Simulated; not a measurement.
ZrPbO3: moving Pb off its site

ZrPbO3, Pm-3m, a = 4.141 Å. The structure is a Materials Project entry; whether it is the stable form wasn't checked. The program: PBEsol, PAW, 420 eV, Γ-centred 8×8×8 mesh on 5 atoms, Gaussian smearing 0.05 eV; no spin polarisation.

```
Zr Pb O
1.0
     4.14129    0.00000    0.00000
     0.00000    4.14129    0.00000
     0.00000    0.00000    4.14129
Zr Pb O
1 1 3
Direct
  0.00000 0.00000 0.00000
  0.50000 0.50000 0.50000
  0.50000 0.00000 0.00000
  0.00000 0.00000 0.50000
  0.00000 0.50000 0.00000
```

Atom 2 (Pb) moves by x along the unit vector (0.000, -0.707, -0.707), with its periodic images; all else is held. y is the free energy of the cell over the start, F the force along the path summed over the moved atoms. Symmetry makes y even in x.

```
  x (Å) y (meV) F (eV/Å)
-0.3000   -18.87     -0.02
-0.1500    -7.76     -0.09
 0.0000     0.00      0.00
 0.0750    -2.13      0.06
 0.1125        ?         ?
 0.1875   -11.23      0.09
 0.2250   -14.60      0.08
 0.2625   -17.35      0.06
```

Q: Fit y = c2 x² + c4 x⁴ to the energies of the other rows, give the force constant, and predict energy and force of the missing row.

A: Least squares on the rows shown. y = −389.74 x² + 2001.1 x⁴. The force constant is 2 c2 = -0.779 eV/Å², negative: the site is a maximum along this line (for all images moving together, not for a lone atom). The force −dy/dx at the missing row is 0.08 eV/Å (computed 0.08). At x = 0.1125 the fit asked for gives -4.61 meV. The run gave -4.62 meV, so the fit is 0.01 meV too high, a small miss on the scale of the series.

Spin–orbit coupling is left out, which can shift energies with elements as heavy as these.

Symmetry holds off the tilts and polar distortions that many cubic perovskites undergo.

Cost: 8 of the runs behind this (PBEsol single point; inputs of 5 atoms) took 6.5 to 48 s of wall time each (median 34 s), on 1 to 2 threads of Intel Xeon at 2.5 GHz (Skylake/Cascade Lake). Launch command of the longest: `dft run input.yaml --threads 1 --pin off --max-ram 2560MiB --backend cpu --events-out ev --progress --plain --runs-dir out`. The hosts were shared, so the times are rough. The program was a development build.
